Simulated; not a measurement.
**Se: the effect of functional**

Crystal: Se.

```
Se
1.0
     4.30719    0.00000    0.00000
    -2.15360    3.73014    0.00000
     0.00000    0.00000    4.88665
Se
3
Direct
  0.77460 0.77460 0.00000
  0.00000 0.22540 0.66667
  0.22540 0.00000 0.33333
```

The cell isn't the ideal one: volume scaled by 0.96.

Alike in all runs:

```yaml
Program: an electronic-structure code
Task: single point
Potentials_or_basis: all-electron LAPW, scalar-relativistic
Basis_error_allowed: 0.002 eV/atom
k_mesh: 7 × 7 × 6
Occupations: fermi-dirac, width 0.05 eV
Spin: no spin polarisation
```

| functional | cutoff | gap on the mesh (eV) | pressure (GPa) | largest force (eV/Å) |
| --- | --- | --- | --- | --- |
| LDA | 311 eV (chosen from the basis error) | 1.06 | 1.2 | 0.65 |
| PBEsol | 310 eV (chosen from the basis error) | 1.10 | 2.7 | 0.73 |
| r2SCAN | 310 eV (chosen from the basis error) | ? | ? | ? |

Task: What does the run with functional r2SCAN give?

Result: gap on the mesh 1.43 eV; pressure 4.1 GPa; largest force 0.49 eV/Å.

Caveats: an odd mesh through Γ misses points on the zone boundary, where band edges often lie.

Wall times with 3 atoms in the input: LDA single point, 27 s; PBEsol single point, 30 s; r2SCAN single point, 32 s. They ran on 2 threads of Arm Neoverse V2. The times give a sense of scale, and aren't a controlled comparison. The hosts were shared with other jobs. The program was a development build.
